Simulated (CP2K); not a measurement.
In2Au:

```xyz
3
Lattice="4.5976 0.0000 0.0000 2.2988 3.9816 0.0000 2.2988 1.3272 3.7539" Properties=species:S:1:pos:R:3 pbc="T T T"
Au    0.0000    0.0000    0.0000
In    6.8964    3.9816    2.8154
In    2.2988    1.3272    0.9385
```

* Program: CP2K 2026.2
* Task: single point
* Functional: PBE
* Potentials or basis: POTENTIAL_UZH Au GTH-PBE-q11, In GTH-PBE-q13; TZVP-MOLOPT-PBE-GTH basis
* Density cutoff: 6803 eV
* k mesh: 7 × 7 × 7
* Occupations: fermi-dirac, width 0.05 eV
* Spin: no spin polarisation

On this cell: pressure 7.3 GPa; largest force zero by symmetry; band gap on the k mesh none (metal or under the smearing width).

The same run follows on a disturbed copy (atoms moved at random, drawn with an rms of 0.05 Å):

```
CELL_PARAMETERS angstrom
4.59761 0.00000 0.00000
2.29880 3.98165 0.00000
2.29880 1.32722 3.75393
ATOMIC_POSITIONS crystal
Au 0.00389 0.00091 0.00523
In 0.74586 0.76692 0.74281
In 0.24729 0.24960 0.23844
```

Problem. What changes?

Solution. The energy (extrapolated to zero smearing) moves by +11.7 meV/atom; pressure 7.6 GPa; largest force 0.587 eV/Å; band gap on the k mesh none (metal or under the smearing width).

Forces in eV/Å, atoms in the order of the input:
```
Au  -0.433  0.002 -0.396
In   0.031 -0.268  0.143
In   0.403  0.266  0.253
```

Stress tensor (GPa, compression positive):
```
8.70 0.72 0.36
0.72 6.83 0.76
0.36 0.76 7.40
```

Caveats: the basis of atomic orbitals isn't converged, which shifts pressures, moduli and gaps.

Time and hardware: of two timed runs behind this (PBE single point; inputs of 3 atoms), the shorter took 4.5 min of wall time and the longer 6.2 min, on one thread of Arm Neoverse N1. Launch command: `OMP_NUM_THREADS=1 cp2k.psmp -i in2au_scf.inp -o in2au_scf.out`. The hosts were shared with other jobs, which can slow a run.
